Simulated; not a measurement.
A first try at a point defect in a supercell of SnTe, space group Fm-3m, using the program, Python API.

The script, `defect.py`:
```python
import dft
from ase import Atoms
import numpy as np

atoms = Atoms(
    ["Sn", "Te"],
    scaled_positions=[
        [0.0, 0.0, 0.0],
        [0.5, 0.5, 0.5],
    ],
    cell=[
        [0.0, 3.15085, 3.15085],
        [3.15085, 0.0, 3.15085],
        [3.15085, 3.15085, 0.0],
    ],
    pbc=True,
)
crystal = dft.Crystal.from_ase(atoms)
host = crystal.supercell(2)
defective = host.vacancy("Sn", at=[0.0, 0.0, 0.0])

def prepare(structure):
    return (
        structure.calculation()
        .functional("pbe", dispersion="d3bj")
        .pseudopotentials("paw")
        .basis(510)
        .kpoints(2, 2, 2)
        .occupations("fermi_dirac", width=0.05)
        .band_table()
    )


perfect = prepare(host).run(threads=1, backend="cpu").report
model = (
    prepare(defective)
    .relax(force_tolerance=0.05, max_steps=25)
)
done = model.run(threads=1, backend="cpu")
rep = done.report

n_host, n_defect = len(perfect["lattice"]["sites"]), len(rep["lattice"]["sites"])
print(f"perfect cell: {n_host} atoms, F = {perfect['free_energy_ev']:.4f} eV")
print(f"defect cell:  {n_defect} atoms, F = {rep['free_energy_ev']:.4f} eV")
print(f"difference {rep['energy_ev'] - perfect['free_energy_ev']:.4f} eV (no chemical potentials)")

start = np.array([site.position for site in defective.resolved().sites])
step = np.array([site.position_frac for site in done.lattice.sites]) - start
moved = np.linalg.norm((step - np.round(step)) @ done.lattice.cell_ang, axis=1)
print("relaxation by atom (A):", " ".join(f"{site.symbol}:{d:.3f}" for site, d in zip(done.lattice.sites, moved)))

pull = np.linalg.norm(rep["forces_ev_ang"], axis=1)
for atom in np.argsort(-pull)[:5]:
    print(f"force on {done.lattice.sites[atom].symbol}{atom}: {pull[atom]:.3f} eV/A")
```

Running `python defect.py` prints:
```text
perfect cell: 16 atoms, F = -104044.2536 eV
defect cell:  15 atoms, F = -98018.7949 eV
Traceback (most recent call last):
  File "defect.py", line 45, in <module>
    print(f"difference {rep['energy_ev'] - perfect['free_energy_ev']:.4f} eV (no chemical potentials)")
                        ~~~^^^^^^^^^^^^^
KeyError: 'energy_ev'
```

What is wrong, and how is it mended?

The fault: the report has no such key (the free energy stands under free_energy_ev). Mended:

```diff
--- before
+++ after
@@ -44,3 +44,3 @@
 print(f"defect cell:  {n_defect} atoms, F = {rep['free_energy_ev']:.4f} eV")
-print(f"difference {rep['energy_ev'] - perfect['free_energy_ev']:.4f} eV (no chemical potentials)")
+print(f"difference {rep['free_energy_ev'] - perfect['free_energy_ev']:.4f} eV (no chemical potentials)")
```

After the fix:

Output of `python defect.py`:
```text
perfect cell: 16 atoms, F = -104044.2536 eV
defect cell:  15 atoms, F = -98018.7949 eV
difference 6025.4587 eV (no chemical potentials)
relaxation by atom (A): Te:0.000 Sn:0.000 Te:0.000 Sn:0.000 Te:0.000 Sn:0.000 Te:0.000 Sn:0.000 Te:0.000 Sn:0.000 Te:0.000 Sn:0.000 Te:0.000 Sn:0.000 Te:0.000
force on Te2: 0.031 eV/A
force on Te6: 0.031 eV/A
force on Te4: 0.031 eV/A
force on Te8: 0.031 eV/A
force on Te10: 0.031 eV/A
```

Reading the output:
- Absolute energies stand on the zero of these potentials, so only differences at equal settings mean something. A total without «per atom» is that of the cell as typed.
- Extra carriers fill band states at a few k-points, so forces and energy hang on the mesh.
- Dispersion corrections can be off by several per cent in the lattices of metals, and by several GPa in the pressure at a fixed cell.
- The relaxation stopped at 0.031 eV/Å, so the energy gained is a lower bound and displacements are uncertain.
- Of the deposited cell: the entry's cell lengths or inner coordinates differ somewhat from later room-temperature determinations.
- The difference holds no chemical potentials.
- The structure is a deposited one; some such entries were measured under pressure or heat, so a shift against it needn't be the functional's error alone.
- The supercell is small, so the defect meets its images and the energies aren't those of an isolated defect; a partly filled defect level may also lower its energy by spin or distortion. For a charged cell the difference holds no correction, alignment or term for the electrons' reservoir.
- Wall time of the script: 47 s on 1 thread of Arm Neoverse V2 (shared host), peak memory 1.1 GiB.
